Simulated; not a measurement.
Al5HO8, one structure, two calculations

Cell: an entry of the Crystallography Open Database (COD; perhaps a calculated or model structure), its atoms then relaxed with PBE in this cell.

Space group P6_3mc (No. 186); a = 5.6153, c = 8.8241 Å, γ = 120.00°.

| site | Wyckoff | site symmetry | x | y | z |
| --- | --- | --- | --- | --- | --- |
| Al1 | 6c | .m. | 0.3315 | 0.1657 | 0.1421 |
| Al5 | 2b | 3m. | 0.3333 | 0.6667 | 0.3484 |
| Al7 | 2b | 3m. | 0.6667 | 0.3333 | 0.4606 |
| H | 2a | 3m. | 0.0000 | 0.0000 | 0.9106 |
| O13 | 6c | .m. | 0.1658 | 0.8342 | 0.2450 |
| O17 | 6c | .m. | 0.0291 | 0.5145 | 0.5065 |
| O21 | 2a | 3m. | 0.0000 | 0.0000 | 0.5226 |
| O23 | 2b | 3m. | 0.6667 | 0.3333 | 0.2534 |

One atom of each set is listed.

First run. The numbers come from a DFT calculation (PBE, plane waves and PAW, scalar-relativistic, 420 eV cutoff, Γ-centred 4×4×3 k-points, Fermi–Dirac smearing 0.02 eV).

```
site  V_zz (10²¹ V/m²)     η
 Al1              1.37  0.74
 Al5              0.58  0.00
 Al7              1.88  0.00
   H              3.41  0.00
 O13             -4.80  0.53
 O17              3.09  0.03
 O21             10.26  0.00
 O23              2.59  0.00
```

Second run. The same atoms and settings, except that the cutoff is 300 eV.

(1) Given the first result, estimate the second.

## Answers

(1) 

```
site   V_zz     η  change of V_zz
 Al1   1.37  0.73            0.00
 Al5   0.57  0.00           -0.01
 Al7   1.89  0.00           +0.01
   H   3.31  0.00           -0.10
 O13  -4.50  0.52           +0.30
 O17   2.86  0.02           -0.23
 O21   9.89  0.00           -0.37
 O23   2.42  0.00           -0.17
```

The largest change of V_zz is on O21, from 10.26 to 9.89. In per cent, |V_zz| changes by -3 to +1 on Al, -3 on H, -7 to -4 on O (all sites that start above 0.5).

Time and hardware: of two timed runs behind this (inputs of 28 atoms), the shorter needed 21 s of wall time and the longer 69 s, on one thread of Arm Neoverse V1. Launch command: `dft run input.yaml --threads 1 --pin off --max-ram 2560MiB --backend cpu --events-out ev --progress --plain --runs-dir out`. The hosts were shared, and the program was a development build.
